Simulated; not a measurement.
# Ti3AlC: symmetry broken, then relaxed

All numbers below come from an electronic-structure code, DFT PBEsol, scalar-relativistic, plane waves, PAW. The runs took a 420 eV cutoff, a Γ-centred 8×8×8 mesh and Gaussian smearing (0.15 eV). No spin polarisation. Energies are free energies at this smearing, counted from the undisturbed cell; pressure is positive in compression.

Zero of the scan (relaxed at this level; it needn't be the usual structure):

```yaml
crystal:
  lattice:
    - [4.14084, 0.00000, 0.00000]
    - [0.00000, 4.14084, 0.00000]
    - [0.00000, 0.00000, 4.14084]
  atoms:
    - { symbol: Ti, position: [0.50000, 0.50000, 0.00000] }
    - { symbol: Ti, position: [0.50000, 0.00000, 0.50000] }
    - { symbol: Ti, position: [0.00000, 0.50000, 0.50000] }
    - { symbol: Al, position: [0.00000, 0.00000, 0.00000] }
    - { symbol: C, position: [0.50000, 0.50000, 0.50000] }
```

The atoms are displaced (Å, in the unstrained cell):

```csv
atom,ux,uy,uz
Ti1,-0.009,-0.063,0.012
Ti2,-0.032,0.063,-0.004
Ti3,0.009,-0.078,-0.063
Al4,0.056,-0.080,0.015
C5,-0.023,0.157,0.040
```

Cell and atoms are then relaxed.

Does the relaxation return to the undisturbed structure?

Yes (up to a choice of domain or origin): same space group and volume, and an energy 0.0 meV/atom from it. The disturbance itself cost 44.8 meV/atom. The final space group reads Pm-3m (tolerance 0.05 Å) and the volume changes by 0.00 %.

Final structure:

```yaml
crystal:
  lattice:
    - [4.14077, 0.00004, 0.00000]
    - [0.00004, 4.14078, 0.00001]
    - [0.00000, 0.00001, 4.14082]
  atoms:
    - { symbol: Ti, position: [0.50000, 0.50000, 0.00000] }
    - { symbol: Ti, position: [0.50000, 0.00000, 0.50000] }
    - { symbol: Ti, position: [0.00000, 0.50000, 0.50000] }
    - { symbol: Al, position: [0.00000, 0.00000, 0.00000] }
    - { symbol: C, position: [0.50000, 0.50000, 0.50000] }
```

The relaxation, step by step (energy from the first step; small jumps at an unchanged geometry come where the plane waves are selected anew for the new cell):

| step | ΔE (meV/atom) | largest force component (eV/Å) | pressure (GPa) |
| --- | --- | --- | --- |
| 1 | 0.0 | 1.823 | 0.43 |
| 2 | -24.5 | 0.901 | 0.21 |
| 3 | -43.7 | 0.018 | 1.97 |
| 4 | -44.8 | 0.001 | -0.03 |
| 5 | -44.8 | 0.000 | 0.00 |
| 6 | -44.8 | 0.000 | 0.00 |

Frames along the relaxation (Å, eV/Å):

```xyz
5
Lattice="4.141 0.000 0.000 0.000 4.141 0.000 0.000 0.000 4.141" Properties=species:S:1:pos:R:3:forces:R:3 pbc="T T T" step=1
Ti    2.061    2.008    0.012    0.105    0.252    0.121
Ti    2.038    0.063    2.066    0.399    0.599   -0.158
Ti    0.009    1.993    2.007   -0.686    0.434    0.571
Al    0.056   -0.080    0.015   -0.442    0.537   -0.134
C     2.048    2.228    2.111    0.623   -1.823   -0.401
5
Lattice="4.153 0.012 0.003 0.012 4.131 0.005 0.003 0.005 4.149" Properties=species:S:1:pos:R:3:forces:R:3 pbc="T T T" step=2
Ti    2.084    2.008    0.010    0.009    0.424    0.190
Ti    2.100   -0.006    2.039   -0.204    0.814    0.356
Ti    0.025    2.015    2.089   -0.201    0.289   -0.258
Al   -0.049    0.083   -0.007    0.374   -0.626    0.063
C     2.092    2.123    2.105    0.022   -0.901   -0.351
5
Lattice="4.123 0.014 0.000 0.014 4.124 0.005 0.000 0.005 4.127" Properties=species:S:1:pos:R:3:forces:R:3 pbc="T T T" step=3
Ti    2.069    2.067    0.003   -0.007    0.011   -0.014
Ti    2.062    0.011    2.064   -0.002   -0.014   -0.002
Ti    0.007    2.062    2.065    0.003    0.014    0.009
Al    0.000   -0.001   -0.001    0.000    0.006    0.003
C     2.068    2.074    2.067    0.006   -0.018    0.005
5
Lattice="4.141 0.003 0.000 0.003 4.141 0.001 0.000 0.001 4.142" Properties=species:S:1:pos:R:3:forces:R:3 pbc="T T T" step=4
Ti    2.072    2.072    0.000   -0.001    0.000    0.000
Ti    2.071    0.002    2.071   -0.001    0.000   -0.001
Ti    0.001    2.071    2.071    0.000    0.000    0.000
Al    0.000    0.000    0.000    0.000    0.000    0.000
C     2.072    2.072    2.071    0.001   -0.001    0.000
5
Lattice="4.141 0.000 0.000 0.000 4.141 0.000 0.000 0.000 4.141" Properties=species:S:1:pos:R:3:forces:R:3 pbc="T T T" step=5
Ti    2.070    2.070    0.000    0.000    0.000    0.000
Ti    2.070    0.000    2.070    0.000    0.000    0.000
Ti    0.000    2.070    2.070    0.000    0.000    0.000
Al    0.000    0.000    0.000    0.000    0.000    0.000
C     2.070    2.070    2.070    0.000    0.000    0.000
5
Lattice="4.141 0.000 0.000 0.000 4.141 0.000 0.000 0.000 4.141" Properties=species:S:1:pos:R:3:forces:R:3 pbc="T T T" step=6
Ti    2.070    2.070    0.000    0.000    0.000    0.000
Ti    2.070    0.000    2.070    0.000    0.000    0.000
Ti    0.000    2.070    2.070    0.000    0.000    0.000
Al    0.000    0.000    0.000    0.000    0.000    0.000
C     2.070    2.070    2.070    0.000    0.000    0.000
```

Cost: 3 runs of about 5.3 core-minutes in all, on Arm Neoverse V2 (shared hosts).